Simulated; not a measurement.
**InAs with Sb replacing As, one structure, two calculations**

Cell: a supercell of InAs (zinc blende type, F-43m) built from a structure deposited in the COD, with the ions relaxed around the defect (PBE).

Space group F-43m (No. 216); a = 18.1080 Å.

```
site  Wyckoff  site symmetry       x       y       z
 In1      16e            .3m  0.4126  0.0874  0.4126
 In3      24g           2.mm  0.7500  0.0834  0.7500
 In5      48h            ..m  0.7503  0.9168  0.5832
In14       4d           -43m  0.7500  0.7500  0.7500
In18      16e            .3m  0.0835  0.5835  0.9165
  Sb       4a           -43m  0.5000  0.0000  0.5000
As29      48h            ..m  0.6676  0.9995  0.6676
As32      16e            .3m  0.8333  0.8333  0.6667
As36      16e            .3m  0.1668  0.6668  0.8332
As42      24f           2.mm  0.0000  0.6665  0.0000
```

One atom of each set is listed; the run and its k-mesh use a cell of 54 atoms with edges of 12.80, 12.80, 12.80 Å.

First run. Computed with an electronic-structure code: DFT, PBE, plane waves and PAW, scalar-relativistic, 420 eV cutoff, Γ-centred 2×2×2 k-points, Fermi–Dirac smearing 0.01 eV.

```csv
site,V_zz (10²¹ V/m²),η
In1,0.36,0.00
In3,0.86,0.23
In5,-0.29,0.65
In18,-0.18,0.00
Sb,0.00,–
As29,-1.45,0.33
As32,0.064,0.00
As36,0.21,0.00
As42,0.041,0.10
```

Second run. The same atoms and settings, except that the functional is r2SCAN and the cutoff is 500 eV.

Problem. What does the second run give?

Solution. 

```tsv
site	V_zz	η	change of V_zz
In1	0.096	0.00	-0.27
In3	0.93	0.20	+0.07
In5	-0.24	0.96	+0.05
In18	-0.21	0.00	-0.03
Sb	0.00	–	0.00
As29	-1.66	0.27	-0.21
As32	0.14	0.00	+0.08
As36	0.30	0.00	+0.09
As42	-0.015	0.34	–
```

The largest change of V_zz along a kept axis is on In1, from 0.36 to 0.096. Where |V_zz| stays above 0.1 and the axes keep their order, η moves most on In5, from 0.65 to 0.96. On As42 the largest principal value lies along another axis in the second run, so the two V_zz can't be compared directly. Other sites without a gradient aren't listed. The first run finds no gap above 0.1 eV, the second does.

The defect repeats with the cell of 54 atoms, so it feels its images: sites between two images don't show the values beside a lone defect, and zeros or small values of η there can come from the images' arrangement. Without spin–orbit coupling (the program notes it for In and Sb) the gradients can shift by some per cent, and by up to a factor of two, as the program warns.
For the first run: The run isn't spin-polarised, and a state with spin may lie lower. The relaxation keeps the site symmetry -43m of the start, so the impurity can't leave its site; a distortion that would localise the partly filled state isn't explored. The defect cell has no gap above 0.1 eV on its mesh, so the values can hang on the smearing and the k-mesh.
For the second run: The relaxation keeps the site symmetry -43m of the start, so the impurity can't leave its site; a start off the site could end lower. With a gap of 0.3 eV on this mesh, small gradients can still move by 0.1 × 10²¹ V/m² or more as the k-mesh gets denser.

Of two timed runs behind this (inputs of 54 atoms), the shorter took 93 s of wall time and the longer 2.3 min, on 4 threads of AMD EPYC 9R14 (Zen 4). Launch command: `dft run input.yaml --threads 4 --pin off --max-ram 10240MiB --backend cpu --events-out ev --progress --plain --runs-dir out`. The hosts were shared, and the program was a development build.
